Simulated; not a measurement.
Runs of the program on NbIr. Symmetry: P4/mmm, No. 123, tetragonal system. Conventional cell: a = 2.850 Å, b = 2.850 Å, c = 3.861 Å, α = 90.00°, β = 90.00°, γ = 90.00°. Around Ir (site symmetry 4/mmm) lie 8 Nb at 2.79 Å and 4 Ir at 2.85 Å. Nb (site symmetry 4/mmm) is surrounded by 8 Ir at 2.79 Å and 4 Nb at 2.85 Å.

```tsv
task	level	spin	k mesh	points for each segment of the path	atoms under strain	gap on the mesh (eV)	pressure (GPa)	V0 of scaled cells (Å³/atom)	B0 (GPa)
equation of state	LDA	SOC, no magnetisation	9 × 9 × 7	-	-	-	-	15.28	(a)
band structure	PBEsol	SOC, no magnetisation	9 × 9 × 7	14	-	none	-2.3	-	-
equation of state	PBE	off	9 × 9 × 7	-	-	-	-	16.05	(b)
elastic constants	PBE	off	8 × 8 × 6	-	relaxed	none	6.5	-	-
```

Alike in all rows: potentials or basis built-in PAW; cell as given; cutoff (eV) 420; smearing fermi-dirac 0.05 eV.

**Question.** Estimate the missing entries.

**Answer.** (a) 291; (b) 257.

Caveats: the cell was scaled at fixed shape and fractional positions, which overstates the stiffness of a crystal with free parameters, most of all of layers and chains (some runs); the PAW data sets come from PBE, with cores solved anew for the run's functional, which leaves a small shift of forces and pressure (some runs); the cell is more than 3 GPa from zero pressure, which shifts response properties (some runs); elastic constants of metals need much finer meshes, so these are rough (some runs).

A k mesh can miss the band edges, and rows without SOC leave out spin-orbit coupling on Ir, Nb.

A gap of «none» marks a metal or a gap under the smearing width.

Wall time of the runs with 2 atoms in the input: PBE equation of state, 7.7 s; PBE elastic-constant run, 13 s; PBEsol band structure with spin-orbit coupling, 14 s; LDA equation of state with spin-orbit coupling, 40 s. They ran on 2 threads of Arm Neoverse V1. The times give a sense of scale, and aren't a controlled comparison. The hosts were shared, and the program was a development build.
